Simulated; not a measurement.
## TlBiTe₂: experiment and calculation

**Experimental background.**

A printed reference work, data compilation reports, for a bulk crystal of TlBiTe2: lattice constant a 4.526 Å; lattice constant c 23.116 Å.

The runs below are set against these values where they give the same quantity.

Theory: DFT PBE, scalar-relativistic, plane waves, PAW.

Settings: cutoff 420 eV, Γ-centred mesh 12×12×12 on the computed 4-atom cell, Gaussian smearing of 0.02 eV; no spin polarisation.

Relaxed structure, symmetry kept:

```xyz
4
Lattice="2.2920 1.3233 7.9844 -2.2920 1.3233 7.9844 0.0000 -2.6466 7.9844" Properties=species:S:1:pos:R:3 pbc="T T T"
Tl    0.0000    0.0000    0.0000
Bi    0.0000    0.0000   11.9766
Te    0.0000    0.0000   18.1887
Te    0.0000    0.0000    5.7644
```

* Space group: R-3m (No. 166)
* Volume per atom: 36.33 Å³
* Formation energy from the elements' standard states (uncorrected): -0.313 eV/atom
* Kohn–Sham band gap: 0.47 eV
* Löwdin character of the top 1 eV of the valence band: Te 5p 81 %
* Löwdin character of the lowest 1 eV of the conduction band: Bi 6p 41 %, Tl 6p 29 %, Te 5p 17 %, Te 5s 9 %
* Bader charges (e): Tl (1 in the cell) 0.43, Bi (1 in the cell) 0.76, Te (2 in the cell) -0.59

Spin-orbit coupling is left out, which matters for the bands of heavy elements.

Measured lattice constant a of TlBiTe2: 4.526 Å (a printed reference work, data compilation). This calculation gives 4.584 Å (+1.3 %). Against the measured lattice constant c of TlBiTe2, 23.116 Å (a printed reference work, data compilation), the calculated 23.953 Å is off by +3.6 %. The calculation is for 0 K without zero-point motion.

Cost: 4 timed runs behind this (inputs of 2 to 4 atoms) took 9.3 s to 2.5 min of wall time each, on one thread of Intel Xeon Platinum 8259CL (Skylake/Cascade Lake), where recorded. Of these: PBE single point, 2.5 min. Launch command of the longest: `dft run input.yaml --threads 1 --pin off --max-ram 2560MiB --backend cpu --events-out ev --progress --plain --runs-dir out`. Some hosts were shared, and the program was a development build.
